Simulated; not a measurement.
Molecular dynamics on a 2×2×2 supercell (16 atoms) of KCl (Pm-3m), relaxed with r2SCAN. Forces come from PBEsol: constant energy and volume (NVE), velocities drawn at 1300 K, steps of 1 fs. Computed, non-magnetic; the trajectory is short and the cell small, so nothing here is a converged average.

```yaml
crystal:
  lattice:
    - [7.5416171863, 0.0, 0.0]
    - [0.0, 7.5416171863, 0.0]
    - [0.0, 0.0, 7.5416171863]
  atoms:
    - { symbol: K, position: [0.0, 0.0, 0.0] }
    - { symbol: Cl, position: [0.25, 0.25, 0.25] }
    - { symbol: K, position: [0.0, 0.0, 0.5] }
    - { symbol: Cl, position: [0.25, 0.25, 0.75] }
    - { symbol: K, position: [0.0, 0.5, 0.0] }
    - { symbol: Cl, position: [0.25, 0.75, 0.25] }
    - { symbol: K, position: [0.0, 0.5, 0.5] }
    - { symbol: Cl, position: [0.25, 0.75, 0.75] }
    - { symbol: K, position: [0.5, 0.0, 0.0] }
    - { symbol: Cl, position: [0.75, 0.25, 0.25] }
    - { symbol: K, position: [0.5, 0.0, 0.5] }
    - { symbol: Cl, position: [0.75, 0.25, 0.75] }
    - { symbol: K, position: [0.5, 0.5, 0.0] }
    - { symbol: Cl, position: [0.75, 0.75, 0.25] }
    - { symbol: K, position: [0.5, 0.5, 0.5] }
    - { symbol: Cl, position: [0.75, 0.75, 0.75] }
kpoints:
  mp_grid: { grid: [2, 2, 2] }
hamiltonian:
  xc: pbesol
scf:
  occupations: { method: fermi_dirac, width: 0.112 }
md:
  ensemble: nve
  temperature: 1300
  timestep: 1.0
  n_steps: 40
  initial_velocities: maxwell_boltzmann
  seed: 5646
```

Run as `dft run input.yaml --threads 4 --pin off --max-ram 3686MiB --backend cpu --events-out ev --progress --plain --runs-dir out`. It took 110 s on 4 threads of Arm Neoverse V1, on a shared host, load about 1.0 per core; peak host memory 1.2 GiB.

**Question.** How do temperature and energy develop?

**Answer.** The temperature goes from 1300 K to 653 K in 40 fs. The atoms start on their lattice sites with kinetic energy alone, so much of it first passes into potential energy. The conserved energy stays within 0.01 meV an atom. By the last step the atoms have moved 0.32 Å in the root mean square, the drift of the whole cell taken out, 0.62 Å at most.
```tsv
step	t (fs)	T (K)	free energy F from step 0 (meV/atom)	kinetic energy (meV/atom)	largest force (eV/Å)
0	0	1300	0.0	157.5	0.00
1	1	1300	0.1	157.5	0.03
2	2	1298	0.2	157.3	0.06
3	3	1296	0.5	157.0	0.09
4	4	1293	0.9	156.6	0.12
5	5	1288	1.4	156.1	0.15
6	6	1283	2.0	155.5	0.18
7	7	1277	2.8	154.8	0.21
8	8	1270	3.6	153.9	0.24
9	9	1262	4.6	153.0	0.28
10	10	1254	5.6	151.9	0.31
11	11	1244	6.8	150.7	0.35
12	12	1233	8.1	149.4	0.39
13	13	1222	9.5	148.0	0.43
14	14	1209	11.0	146.5	0.47
15	15	1196	12.7	144.9	0.51
16	16	1181	14.4	143.1	0.56
17	17	1166	16.3	141.3	0.61
18	18	1150	18.2	139.3	0.66
19	19	1133	20.3	137.2	0.71
20	20	1115	22.5	135.1	0.76
21	21	1096	24.8	132.8	0.82
22	22	1076	27.1	130.4	0.88
23	23	1055	29.6	127.9	0.94
24	24	1034	32.2	125.3	1.00
25	25	1012	34.9	122.7	1.07
26	26	990	37.6	119.9	1.14
27	27	966	40.4	117.1	1.21
28	28	943	43.3	114.2	1.28
29	29	918	46.3	111.3	1.35
30	30	894	49.2	108.3	1.42
31	31	869	52.3	105.3	1.49
32	32	844	55.3	102.3	1.56
33	33	819	58.3	99.2	1.63
34	34	794	61.3	96.2	1.70
35	35	769	64.3	93.2	1.76
36	36	745	67.3	90.2	1.82
37	37	721	70.2	87.4	1.88
38	38	698	73.0	84.5	1.93
39	39	675	75.7	81.8	1.98
40	40	653	78.4	79.2	2.02
```

Positions (Å) and forces (eV/Å) at step 40:
```
K   -0.093  -0.185   0.254     0.079   0.063  -0.294
Cl   1.859   1.695   1.559     0.273   0.179   0.483
K    0.085  -0.367   3.765    -0.133   0.206  -0.140
Cl   2.119   1.948   5.583    -1.319   1.095   0.693
K   -0.085   3.659   0.014     0.289   0.138  -0.050
Cl   1.868   5.472   1.758    -0.022  -0.080   0.332
K    0.024   3.461   3.783     0.290   0.399   0.122
Cl   1.873   5.902   5.814    -0.179  -0.352  -0.133
K    3.849   0.097  -0.002    -0.040  -0.058   0.371
Cl   5.992   2.018   2.001    -0.724  -0.594  -0.268
K    3.572   0.320   4.258     0.842  -1.103  -1.473
Cl   5.553   2.106   5.632     0.365   0.041   0.187
K    3.856   3.919  -0.200    -0.203   0.107   0.192
Cl   5.637   5.545   1.841    -0.018   0.062  -0.038
K    3.712   3.640   3.666     0.144   0.472  -0.304
Cl   5.447   6.076   5.480     0.357  -0.574   0.320
```
